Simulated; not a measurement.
## ScCuO₂, a database entry at a rescaled volume

```
CELL_PARAMETERS angstrom
3.28802 0.00000 0.00000
-1.64401 2.84750 0.00000
0.00000 0.00000 11.54833
ATOMIC_POSITIONS crystal
Sc 0.00000 0.00000 0.00000
Sc 0.00000 0.00000 0.50000
O 0.33330 0.66670 0.08940
O 0.66660 0.33330 0.58940
O 0.33330 0.66670 0.41060
O 0.66670 0.33340 0.91060
Cu 0.33330 0.66670 0.25000
Cu 0.66660 0.33330 0.75000
```

Single point with r2SCAN, no spin polarisation. Cutoff 500 eV, PAW datasets, 9×9×3 Γ-centred k mesh, fermi-dirac filling (width 0.1 eV).

(1) What do density and ELF say about some of the short contacts?

(2) Metal or insulator? Give the gap.

(3) Which orbitals make up the band edges?

(4) Where is the largest force?

Origin: a database entry at a rescaled volume.

## Answers

(1) O–Cu at 1.85 Å: least valence density 0.79 e/Å³ and ELF 0.22 there. Sc–O at 2.16 Å: least valence density 0.44 e/Å³ and ELF 0.14 there. Both are smooth PAW fields, read partly inside the augmentation spheres.

(2) The gap is 2.56 eV, indirect (the least direct gap found is 2.56 eV). A semilocal functional usually gives too small a gap.

(3) Within 0.7 eV of the edges, the states project mainly on Cu d (74 %) and O p (17 %) below the gap and on Sc d (55 %) and Cu s (14 %) above it.

(4) The largest is on O3 (and as large on other atoms): 0.08 eV/Å, components (0.00, 0.00, -0.08). It makes 180° with the line to a nearest neighbour, Cu7 at 1.85 Å, pointing away from it.

The run behind this (8 atoms in its input) took 81 s of wall time on one thread (processor not recorded). The program was a development build.
